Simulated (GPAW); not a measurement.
Runs of GPAW 26.7.0 on MnPt3. The structure is cubic, space group Pm-3m (No. 221). The conventional cell has a = 3.900 Å, b = 3.900 Å, c = 3.900 Å, α = 90.00°, β = 90.00°, γ = 90.00°. Pt (site symmetry 4/mmm) has 8 Pt at 2.76 Å and 4 Mn at 2.76 Å as nearest neighbours. Mn (site symmetry m-3m) has 12 Pt at 2.76 Å as nearest neighbours. 

| task | level | potentials or basis | cell | cutoff (eV) | optimizer | fmax | max steps | target pressure | convergence | gap on the mesh (eV) | pressure (GPa) | moment (μB) |
| --- | --- | --- | --- | --- | --- | --- | --- | --- | --- | --- | --- | --- |
| relaxation of cell and atoms | PBEsol | PAW data sets generated in the run's folder for this functional, pw | relaxed to 2 GPa | 600 | BFGS | 0.02 eV/Å | 60 | 2 GPa | density=1e-05 forces=0.0001 | none | 2.0 | 4.06 |
| relaxation of cell and atoms | PBEsol | PAW data sets generated in the run's folder for this functional, pw | relaxed | 600 | BFGS | 0.02 eV/Å | 60 | - | density=1e-05 forces=0.0001 | none | 0.2 | 4.08 |
| relaxation of cell and atoms | PBEsol | PAW data sets generated in the run's folder for this functional, pw | relaxed to 30 GPa | 600 | BFGS | 0.02 eV/Å | 60 | 30 GPa | density=1e-05 forces=0.0001 | none | 30.0 | 3.95 |
| relaxation of cell and atoms | PBEsol | PAW data sets generated in the run's folder for this functional, pw | relaxed to 5 GPa | 600 | BFGS | 0.02 eV/Å | 60 | 5 GPa | density=1e-05 forces=0.0001 | none | 5.0 | (a) |
| relaxation of cell and atoms | PBEsol | PAW data sets generated in the run's folder for this functional, pw | relaxed to 10 GPa | 600 | BFGS | 0.02 eV/Å | 60 | 10 GPa | density=1e-05 forces=0.0001 | none | 9.9 | 4.00 |
| phonons | PBE | GPAW PAW data sets (gpaw-data 1.2.1), pw | atoms relaxed | 510 | - | - | - | - | density=1e-06 eigenstates=1e-09 | none | 4.9 | (b) |
| relaxation of cell and atoms | PBEsol | PAW data sets generated in the run's folder for this functional, pw | relaxed to 20 GPa | 600 | BFGS | 0.02 eV/Å | 60 | 20 GPa | density=1e-05 forces=0.0001 | none | 20.0 | 3.97 |

Alike in all rows: spin collinear, ferromagnetic start; k mesh 5 × 5 × 5; smearing fermi-dirac 0.05 eV.

**Question.** Estimate the missing entries.

**Answer.** (a) 4.03; (b) 4.22.

Caveats: each step starts from the last one's moments, so a moment once lost doesn't come back (some runs); the real-space grid changes only in steps as the cell moves (some runs); the cell is more than 3 GPa from zero pressure, which shifts response properties (some runs); the cutoff is short for stress and forces, so pressures can be off by a GPa or more (some runs).

A k mesh can miss the band edges, and the runs leave out spin-orbit coupling on Pt.

A gap of «none» marks a metal or a gap under the smearing width.

Wall time of the runs: PBEsol cell relaxation (6 runs, 4 atoms), 3.1 to 5 min each on one thread of Arm Neoverse V1; PBE phonon run, 5.9 min on one thread of Arm Neoverse V2. This isn't a like-for-like benchmark. The hosts were shared, so the times are rough.
